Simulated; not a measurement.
Hf under changes of volume

One of the cells (22.380 Å³/atom); the others are scaled copies at fixed shape and fractional positions:

```
Hf
1.0
     3.19670    0.00000    0.00000
    -1.59835    2.76842    0.00000
     0.00000    0.00000    5.05780
Hf
2
Cartesian
  1.5984 0.9228 3.7934
  0.0000 1.8456 1.2645
```

| Property | Result |
| --- | --- |
| Program | unnamed code |
| Functional | r2SCAN |
| Potentials or basis | all-electron LAPW, scalar-relativistic |
| Cutoff | 213 eV (chosen from the basis error) |
| Basis error allowed | 0.001 eV/atom |
| k mesh | 10 × 10 × 5 |
| Occupations | fermi-dirac, width 0.05 eV |
| Spin | no spin polarisation |

| volume (Å³/atom) | energy over the lowest point (meV/atom) | pressure (GPa) |
| --- | --- | --- |
| 21.037 | ? | ? |
| 21.485 | 10.56 | 4.4 |
| 21.933 | 1.96 | 2.0 |
| 22.380 | 0.00 | -0.3 |
| 22.828 | 3.92 | -2.3 |
| 23.276 | 13.12 | -4.2 |
| 23.723 | 27.20 | -5.9 |

Task: What does the run at 21.037 Å³/atom give?

Result: Energy over the lowest point 26.48 meV/atom; pressure 7.1 GPa.

Worked out: A Birch-Murnaghan fit of order 3 (a polynomial in V^(-2/3)) to the other rows has its minimum at 22.30 Å³/atom with B0 = V·E''(V) = 107 GPa and B' = 4.2 at fixed shape and positions, which overstates the stiffness. It gives 26.41 meV/atom at 21.037 Å³/atom, against the run's 26.48, and -dE/dV = 7.1 GPa, against 7.1.

Energies are extrapolated to zero smearing.

Run times: 7 timed runs behind this (r2SCAN single point; inputs of 2 atoms) took 21 to 22 s of wall time each (median 21 s), on one thread of Arm Neoverse V1. Launch command: `dft run input.yaml --threads 1 --pin off --max-ram 3072MiB --backend cpu --events-out ev --progress --plain --runs-dir out`. The hosts were shared, and the program was a development build.
